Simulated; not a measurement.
# TiRu: restoring forces

TiRu is deformed so: atom 1 (Ti) moved by (0.030, 0.000, 0.000) Å. What stress and forces result, by LAPW, PAW and all-electron datasets made for the crystal?

Computed with an electronic-structure code (DFT PBEsol, scalar-relativistic, unless a step's input says otherwise).

## 1. The system as given

Symmetry: Pm-3m, No. 221, cubic system. The conventional cell has a = 3.070 Å, b = 3.070 Å, c = 3.070 Å, α = 90.00°, β = 90.00°, γ = 90.00°. Around Ti (site symmetry m-3m) lie 8 Ru at 2.66 Å. Ru (site symmetry m-3m) is surrounded by 8 Ti at 2.66 Å.

Structure file:

```cif
data_structure
_symmetry_space_group_name_H-M 'P 1'
_symmetry_Int_Tables_number 1
_cell_length_a 3.0696
_cell_length_b 3.0696
_cell_length_c 3.0696
_cell_angle_alpha 90.000
_cell_angle_beta 90.000
_cell_angle_gamma 90.000
_cell_volume 28.92
loop_
_atom_site_label
_atom_site_type_symbol
_atom_site_fract_x
_atom_site_fract_y
_atom_site_fract_z
_atom_site_occupancy
Ti1 Ti 0.00000 0.00000 0.00000 1
Ru1 Ru 0.50000 0.50000 0.50000 1
```

Atoms are numbered in the order of the input: Ti1, Ru2.

## 2. The deformed structure

Space group Pm-3m before, P4mm after.

## 3. Full-potential LAPW

File input.yaml:

```yaml
crystal:
  lattice:
    - [3.06957001, 0.0, 0.0]
    - [0.0, 3.06957001, 0.0]
    - [0.0, 0.0, 3.06957001]
  atoms:
    - { symbol: Ti, position: [0.0097733558, 0.0, 0.0] }
    - { symbol: Ru, position: [0.5, 0.5, 0.5] }
kpoints:
  mp_grid: { grid: [11, 11, 11] }
scf:
  occupations: { method: fermi_dirac, width: 0.05 }
hamiltonian:
  xc: pbesol
  pseudopotentials: { kind: all_electron, lapw: { basis_error: 0.00025 } }
output:
  forces: true
  stress: true
  eigenvalues: true
```

## 4. Frozen-core PAW

input.yaml: that of step 3 with these lines changed.

```diff
@@ -14,3 +14,3 @@
   xc: pbesol
-  pseudopotentials: { kind: all_electron, lapw: { basis_error: 0.00025 } }
+  pseudopotentials: { kind: paw }
 output:
@@ -19 +19,2 @@
   eigenvalues: true
+  efg: { contact_densities: true }
```

## 5. All-electron PAW on datasets made for the crystal

input.yaml: that of step 4 with these lines changed.

```diff
@@ -14,3 +14,3 @@
   xc: pbesol
-  pseudopotentials: { kind: paw }
+  pseudopotentials: { kind: all_electron, datasets: crystal }
 output:
```

(Steps that only read results are left out.)

What does the calculation give? Wanted: pressure; largest shear or deviatoric stress; force on Ti1 along the move.

The runs gave:

| quantity | value |
| --- | --- |
| pressure | LAPW -5.11, PAW -5.07, crystal datasets -5.11 GPa |
| largest shear or deviatoric stress (LAPW) | 0.00 GPa |
| force on Ti1 along the move | -0.170 eV/Å |

What this shows: Ti1 feels a force against its move, a stiffness of 5.66 eV/Å² with all periodic images moving together. No run of the undeformed cell stands beside it, so the pressure holds what the given cell had before the change. PAW: stress within 0.03 GPa of LAPW, forces within 1 meV/Å. Crystal datasets: stress within 0.01 GPa of LAPW, forces within 1 meV/Å.

Cost: 3 timed runs behind this (inputs of 2 atoms) needed 8 to 88 s of wall time each, on one thread (processor not recorded). The program was a development build.
